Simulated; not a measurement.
Runs of the program on SiO2. Symmetry: P3_121, No. 152, trigonal system. Conventional cell: a = 4.915 Å, b = 4.915 Å, c = 5.431 Å, α = 90.00°, β = 90.00°, γ = 120.00°. Si (site symmetry 2) is surrounded by 4 O at 1.61 to 1.62 Å. Around O (site symmetry 1) lie 2 Si at 1.61 to 1.62 Å. The cell comes from a database or a generator and needn't be the stable form of this composition.

| level | cutoff (eV) | gap on the mesh (eV) | pressure (GPa) | largest force (eV/Å) |
| --- | --- | --- | --- | --- |
| r2SCAN | 510 | 6.61 | (b) | 0.02 |
| PBEsol | 510 | 5.84 | 2.5 | 0.18 |
| PBE | 510 | (c) | 5.5 | (a) |
| LDA | 511 | 5.71 | -1.9 | 0.05 |

Alike in all rows: task band structure; potentials or basis all-electron LAPW, scalar-relativistic; no spin polarisation; cell as given; k mesh 6 × 6 × 5; smearing fermi-dirac 0.05 eV; basis error allowed 0.002 eV/atom.

Problem. Estimate the missing entries.

Solution. (a) 0.28; (b) 0.0; (c) 5.96.

Wall-clock times with 9 atoms in the input: LDA band structure, 38 s; PBE band structure, 38 s; PBEsol band structure, 40 s; r2SCAN band structure, 41 s. They ran on 8 threads of AMD EPYC 7R13 (Zen 3). Each time covers all that its run computed. The hosts were shared, and the program was a development build.
